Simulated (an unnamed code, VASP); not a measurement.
**BiSe in VASP and in the unnamed code**

INCAR

```
SYSTEM = BiSe
  PREC = Accurate
  ENCUT = 520
  EDIFF = 1E-6
  ISMEAR = 1
  SIGMA = 0.2
  LREAL = .False.
  LASPH = .True.
  NELM = 100
  ALGO = Fast
  ISIF = 2
  LWAVE = .False.
  LCHARG = .False.
  GGA = PE
  NBANDS = 18
```

The input KPOINTS:

```
regular mesh
0
Gamma
  7 7 7
  0 0 0
```

Contents of POSCAR:

```
BiSe
1.0
    0.0000000000      2.9950000000      2.9950000000
    2.9950000000      0.0000000000      2.9950000000
    2.9950000000      2.9950000000      0.0000000000
Bi Se
1 1
Direct
    0.0000000000      0.0000000000      0.0000000000
    0.5000000000      0.5000000000      0.5000000000
```

Input for the unnamed code:

```yaml
crystal:
  lattice:
    - [0.0, 2.995, 2.995]
    - [2.995, 0.0, 2.995]
    - [2.995, 2.995, 0.0]
  atoms:
    - { symbol: Bi, position: [0.0, 0.0, 0.0] }
    - { symbol: Se, position: [0.5, 0.5, 0.5] }
kpoints:
  mp_grid:
    grid: [7, 7, 7]
hamiltonian:
  xc: pbe
  pseudopotentials:
    kind: paw
scf:
  occupations:
    method: methfessel_paxton
    width: 0.2
output:
  forces: true
  stress: true
```

Measurements of this composition are mostly on another form, of space group No. 164.

Alike in both runs: task single point; functional PBE; k mesh 7 × 7 × 7; occupations methfessel-paxton of order 1, width 0.2 eV; no spin polarisation.

|  | VASP | unnamed code |
| --- | --- | --- |
| version | VASP 6.6.1 | unnamed code |
| potentials or method | VASP PAW PBE potentials, release 64 (Bi_d, Se) | plane waves, PAW |
| plane-wave cutoff (eV) | 520 | 420 |
| valence electrons in the cell | 21 | 31 |

```tsv
	VASP	unnamed code	unnamed code less VASP
pressure (GPa)	5.7	5.7	0.00
```

The two sets of potentials don't hold the same shells in valence.
